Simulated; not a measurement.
A crystal relaxed with r2SCAN has space group Fm-3m (No. 225) and a = 6.543 Å.

```tsv
atom	site	x	y	z
Xx	8c	0.2500	0.7500	0.7500
Xx	4b	0.5000	0.0000	0.0000
Sb	4a	0.0000	0.0000	0.0000
```

With r2SCAN the valence top lies at K–Γ (0.81 of the way from K) and the conduction bottom at X, 1.10 eV higher; the smallest vertical gap, at Γ, is 3.01 eV. With HSE06 the valence top lies at K–Γ (0.81 of the way from K) and the conduction bottom at X, 1.19 eV higher; the smallest vertical gap, at Γ, is 3.04 eV. Meshes: r2SCAN 8×8×8, HSE06 6×6×6. r2SCAN's ε∞ is 8.7 in all directions.

Task: Which element is Xx?
A. Cu
B. Au
C. Na
D. Li

Result: D. Xx is Li: Li3Sb (started from an entry of an open crystallographic database). Li is surrounded by 4 Li at 2.83 Å and 4 Sb at 2.83 Å; Li is surrounded by 8 Li at 2.83 Å and 6 Sb at 3.27 Å; Sb is surrounded by 14 Li at 2.83–3.27 Å.

The values are computed, spin-unpolarised, and not measurements.

No spin-orbit coupling is included; it can move band edges with weight on the heavy atoms by tenths of an eV.

Where an edge lies off the special points, it is a point of the mesh or the k point where a search put PBE's edge or least direct gap, reused for the other functionals, whose own edges may lie a little apart.

Run times: 8 timed runs behind this (inputs of 4 atoms) needed 1.4 to 84 s of wall time each (median 4 s), on 2 threads of Arm Neoverse V2. For example: PBE band structure, 2 s; PBE relaxation, 2.1 s; r2SCAN single point, 3.4 s; r2SCAN relaxation, 4.6 s; HSE06 single point, 84 s. The times give a sense of scale, and aren't a controlled comparison. The hosts were shared, and the program was a development build.
